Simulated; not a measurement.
Runs of the program on SnAu (Yuanjiangite). The structure is hexagonal, space group P6_3/mmc (No. 194). The conventional cell has a = 4.314 Å, b = 4.314 Å, c = 5.512 Å, α = 90.00°, β = 90.00°, γ = 120.00°. Au (site symmetry -3m) is surrounded by 2 Au at 2.76 Å and 6 Sn at 2.85 Å. Around Sn (site symmetry -6m2) lie 6 Au at 2.85 Å.

```tsv
task	level	cell	k mesh	points for each segment of the path	gap on the mesh (eV)	pressure (GPa)	relaxed volume (Å³/atom)
phonons	PBE	as given	5 × 5 × 4	-	none	-	-
phonons	PBEsol	as given	5 × 5 × 4	-	none	-	-
band structure	revPBE	as given	7 × 7 × 5	14	none	(a)	-
relaxation of cell and atoms	LDA	relaxed	7 × 7 × 5	-	-	0.0	21.96
relaxation of cell and atoms	RPBE	relaxed	7 × 7 × 5	-	none	0.0	24.74
```

Alike in all rows: potentials or basis built-in PAW; no spin polarisation; cutoff (eV) 420; smearing fermi-dirac 0.05 eV.

**Question.** Fill in the values left out.

**Answer.** (a) 8.3.

Caveats: the PAW data sets come from PBE, with cores solved anew for the run's functional, which leaves a small shift of forces and pressure (some runs); the plane-wave basis is chosen anew once the cell has moved, so the energies of steps on either side of that aren't comparable (some runs); spin-orbit coupling is left out, which moves the levels of the heavy elements (some runs); the volume moved by +11 % from the deposited cell, more than functionals usually miss (some runs).

A k mesh can miss the band edges, and the runs leave out spin-orbit coupling on Au, Sn.

A gap of «none» marks a metal or a gap under the smearing width.

Wall time of the runs: RPBE cell relaxation (4 atoms), 4.2 s; revPBE band structure (4 atoms), 4.3 s; LDA cell relaxation (4 atoms), 8.5 s; PBE phonon run, 9.3 s; PBEsol phonon run, 9.3 s. They ran on 2 threads of AMD EPYC 9R45 (Zen 5) or Intel Xeon Platinum 8488C (Sapphire Rapids). Each time covers all that its run computed. The hosts were shared, and the program was a development build.
